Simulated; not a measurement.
A 2-atom cell of CsH (Pm-3m) from a materials database was relaxed with 5 functionals, cell and atoms free, the symmetry of the start kept (meshes: PBE 6×6×6, r2SCAN 6×6×6, PBEsol 6×6×6, LDA 6×6×6, HSE06 4×4×4). No spin polarisation and no zero-point or thermal motion.

The PBEsol result:
```cif
data_structure
_symmetry_space_group_name_H-M 'Pm-3m'
_symmetry_Int_Tables_number 221
_cell_length_a 3.7246
_cell_length_b 3.7246
_cell_length_c 3.7246
_cell_angle_alpha 90.000
_cell_angle_beta 90.000
_cell_angle_gamma 90.000
_cell_volume 51.67
loop_
_atom_site_label
_atom_site_type_symbol
_atom_site_symmetry_multiplicity
_atom_site_Wyckoff_symbol
_atom_site_fract_x
_atom_site_fract_y
_atom_site_fract_z
_atom_site_occupancy
Cs1 Cs 1 a 0.00000 0.00000 0.00000 1
H1 H 1 b 0.50000 0.50000 0.50000 1
```

The symmetry is Pm-3m (No. 221, cubic); conventional cell a = 3.725 Å, 25.84 Å³ an atom. Cs is surrounded by 8 H at 3.23 Å; H is surrounded by 8 Cs at 3.23 Å.

Task: Order the functionals by the relaxed volume, smallest first.
A. r2SCAN
B. PBE
C. LDA
D. HSE06
E. PBEsol

Result: C (24.11 Å³/atom), E (25.84 Å³/atom), A (27.72 Å³/atom), D (28.15 Å³/atom), B (28.62 Å³/atom).

Task: What lattice does PBE give?

Result: a = 3.854 Å; the volume differs by +10.8 % from PBEsol's. Cs is surrounded by 8 H at 3.34 Å; H is surrounded by 8 Cs at 3.34 Å.

Task: How does the cell change with HSE06?

Result: a = 3.833 Å; the volume differs by +9.0 % from PBEsol's. Cs is surrounded by 8 H at 3.32 Å; H is surrounded by 8 Cs at 3.32 Å.

Task: Held at the r2SCAN cell, what mean stress do LDA and PBE find, and does its sign point to their own minimum?

Result: Yes. LDA -1.90 GPa, and its relaxed volume is -13.0 % from r2SCAN's; PBE +0.42 GPa, and its relaxed volume is +3.2 % from r2SCAN's. Compression counts positive, so a positive stress asks for a larger cell.

Wall time of the runs with 2 atoms in the input: LDA single point, 0.76 s; PBE band structure, 1 s; PBE relaxation, 2.1 s; LDA relaxation, 2.2 s; PBEsol relaxation, 2.8 s; r2SCAN relaxation, 5.7 s; HSE06 relaxation, 30 s. They ran on 2 threads of Arm Neoverse V1. Launch command: `dft run input.yaml --threads 2 --pin off --max-ram 2211MiB --backend cpu --events-out ev --progress --plain --runs-dir out`. The times give a sense of scale, and aren't a controlled comparison. The hosts were shared, so the times are rough. The program was a development build.
